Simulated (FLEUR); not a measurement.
# Ti2Rh: equation of state with LDA

Crystal: Ti2Rh.

```
Rh Ti
1.0
    -1.52600    1.52600    4.90797
     1.52600   -1.52600    4.90797
     1.52600    1.52600   -4.90797
Rh Ti
1 2
Cartesian
  0.0000 0.0000 0.0000
  0.0000 0.0000 3.3219
  0.0000 0.0000 6.4940
```

The cell comes from a database or a generator and needn't be the stable form of this composition.

```
Program                  : FLEUR MaX-R8.1 (later development tree)
Task                     : equation of state
Functional               : LDA
Potentials or basis      : all-electron
Basis                    : FLAPW
Kmax                     : 4.69 1/bohr
k mesh                   : 12 × 12 × 12
Occupations              : fermi-dirac, width 0.05 eV
Spin                     : no spin polarisation
Gmax                     : 14.5 1/bohr
Muffin-tin radii         : Rh 2.46, Ti 2.09 bohr
lmax                     : Rh 10, Ti 9
lnonsphr                 : Rh 10, Ti 9
Local orbitals a species : Rh 5, Ti 5
```

The equilibrium volume is 14.43 Å³/atom. The bulk modulus at fixed shape and positions is 195 GPa. The pressure derivative of the bulk modulus is 4.3 (rough: it moves with the points fitted).

Energy against volume, from the lowest point:
```
volume (Å³/atom)  energy (meV/atom)
          14.324               0.00
          14.629               1.10
          15.239              24.41
          15.848              71.16
          16.153             101.81
```

Caveat: the cell was scaled at fixed shape and fractional positions, which overstates the stiffness of a crystal with free parameters, most of all of layers and chains.
